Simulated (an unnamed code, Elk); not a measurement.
TmSb: Kohn–Sham core eigenvalues

```
Tm Sb
1.0
     0.00000    3.05270    3.05270
     3.05270    0.00000    3.05270
     3.05270    3.05270    0.00000
Tm Sb
1 1
Direct
  0.50000 0.50000 0.50000
  0.00000 0.00000 0.00000
```

Atom numbers follow the list: Tm1, Sb2.

The cell is COD entry 1539392, as deposited and not checked against the literature; nothing was relaxed. It differs from other determinations.

Where the f shell is localised, expect the real compound to differ from this run without U.

Runs of this kind can end on a higher state of the open shell or of the magnetic order, so this needn't be the ground state of the method.

The calculation used DFT, PBE, all-electron APW+lo, Dirac cores, scalar-relativistic bands (Elk 11.2.3 with local patches).

Settings: a Γ-centred 8×8×8 k mesh, Fermi–Dirac smearing of 0.0544 eV, R·Kmax = 8 on the mean sphere radius, lmax = 10, spin-polarised from start moments Tm1 up, ending with a cell moment of 1.50 μB; the unnamed code's LAPW agrees with Elk's plain run of this crystal in finding no gap and within 0.2 μB a magnetic atom in the moment (where the two part, Elk's levels and gaps are left out).

Levels are Kohn–Sham eigenvalues in eV below the Fermi level. Cores are solved by the Dirac equation on point nuclei, without Breit or QED terms; the bands are scalar-relativistic. These are initial-state values: measured binding energies are usually larger (except deep s levels of the heaviest atoms), while splittings and shifts carry over better.

Tm1 (sphere radius 2.76 bohr, 67.22 e inside): 1s 59218.0, 2s 9983.7, 2p1/2 9515.0, 2p3/2 8534.7, 3s 2242.8, 3p1/2 2036.8, 3p3/2 1829.76, 3d3/2 1478.67, 3d5/2 1433.44, 4s 440.55, 4p1/2 357.70, 4p3/2 310.91, 4d3/2 174.69, 4d5/2 166.16

(1) List the core levels of Sb2.

(2) What are the spin–orbit splittings of the core shells of Tm1?

## Answers

(1) 1s 30279.2, 2s 4601.2, 2p1/2 4304.0, 2p3/2 4052.2, 3s 897.33, 3p1/2 775.91, 3p3/2 729.44, 3d3/2 515.14, 3d5/2 505.49, 4s 142.77, 4p1/2 101.72, 4p3/2 93.14.

(2) 2p 980.3 eV, 3p 207.0 eV, 3d 45.2 eV, 4p 46.8 eV, 4d 8.5 eV.

Wall-clock times with 2 atoms in the input: unnamed code, 10 min on one thread of Arm Neoverse V2. The times give a sense of scale. The hosts were shared, so the times are rough. The unnamed code was a development build.
